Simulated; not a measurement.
# RbNbO$_{3}$ at several levels of theory

One geometry, relaxed with PBE, and single points on it; plane waves with PAW potentials, scalar-relativistic unless the row names spin-orbit coupling. No spin polarisation. Meshes are on the primitive cell of 5 atoms. Gaps are the least over mesh and band path; pressure is positive in compression. Smearing is Gaussian, 0.02 eV.

```xyz
5
Lattice="3.8470 0.0000 0.0000 0.0000 3.8470 0.0000 0.0000 0.0000 5.7442" Properties=species:S:1:pos:R:3 pbc="T T T"
Rb    0.0000    0.0000    0.4002
Nb    1.9235    1.9235    3.1914
O     1.9235    1.9235    4.9804
O     1.9235    0.0000    2.6771
O     0.0000    1.9235    2.6771
```

```json
{"level": "PBE", "cutoff (eV)": "420", "k mesh": "8×8×6", "gap (eV)": "1.64", "pressure (GPa)": "0.0", "rough cost with bands (core-min)": "1.4"}
```

Task: What do r2SCAN, PBE with spin-orbit coupling, PBEsol give on the same cell?

Result:
| level | cutoff (eV) | k mesh | gap (eV) | pressure (GPa) | rough cost with bands (core-min) |
| --- | --- | --- | --- | --- | --- |
| r2SCAN | 500 | 8×8×6 | 2.04 | -2.9 | 2.3 |
| PBE with spin-orbit coupling | 420 | 8×8×6 | 1.64 | 0.0 | 2.4 |
| PBEsol | 420 | 8×8×6 | 1.59 | -3.7 | 1.4 |

Hardware for the timed runs behind this: one thread of Arm Neoverse V2. The hosts were shared, and the program was a development build.
